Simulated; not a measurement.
**MgTe under changes of volume**

One of the cells (26.386 Å³/atom); the others are scaled copies at fixed shape and fractional positions:

```
Te Mg
1.0
     4.21429    0.00000    0.00000
    -2.10715    3.64969    0.00000
     0.00000    0.00000    6.86211
Te Mg
2 2
Cartesian
  2.1071 1.2166 5.1466
  0.0000 2.4331 1.7155
  0.0000 0.0000 0.0000
  0.0000 0.0000 3.4311
```

The cell comes from a database or a generator and needn't be the stable form of this composition.

```yaml
Program: an electronic-structure code
Functional: LDA
Potentials_or_basis: built-in PAW
Cutoff: "420 eV (not typed: the program's choice for these potentials)"
k_mesh: 7 × 7 × 4
Occupations: fermi-dirac, width 0.05 eV
Spin: no spin polarisation
```

```tsv
volume (Å³/atom)	energy over the lowest point (meV/atom)	pressure (GPa)	gap on the mesh (eV)
24.803	0.00	0.4	0.99
25.331	0.55	-0.7	0.99
25.859	?	?	?
26.386	11.63	-2.6	0.98
26.914	21.47	-3.4	0.97
27.442	33.79	-4.1	0.97
27.969	48.32	-4.7	0.96
```

**Question.** What does the run at 25.859 Å³/atom give?

**Answer.** Energy over the lowest point 4.55 meV/atom; pressure -1.7 GPa; gap on the mesh 0.98 eV.

Worked out: A Birch-Murnaghan fit of order 3 (a polynomial in V^(-2/3)) to the other rows has its minimum at 24.98 Å³/atom with B0 = V·E''(V) = 53 GPa and B' = 4.2 at fixed shape and positions, which overstates the stiffness. It gives 4.55 meV/atom at 25.859 Å³/atom, against the run's 4.55, and -dE/dV = -1.7 GPa, against -1.7. A straight line through the other rows of the gap, of slope -0.253 eV per unit of ln V, gives 0.98 eV, against the run's 0.98.

Energies are extrapolated to zero smearing.

Caveats: odd divisions of the mesh miss points on the zone boundary, where band edges often lie, so the gap on the mesh can be too wide; spin-orbit coupling is left out, which moves the levels of the heavy elements; the PAW data sets come from PBE, with cores solved anew for the run's functional, which leaves a small shift of forces and pressure.

A mesh can miss the band edges.

Cost: 7 timed runs behind this (LDA single point; inputs of 4 atoms) needed 2.2 to 3.2 s of wall time each (median 2.9 s), on one thread of Intel Xeon at 2.3 GHz. Launch command: `dft run input.yaml --threads 1 --pin off --max-ram 3584MiB --backend cpu --events-out ev --progress --plain --runs-dir out`. The hosts were shared, so the times are rough. The program was a development build.
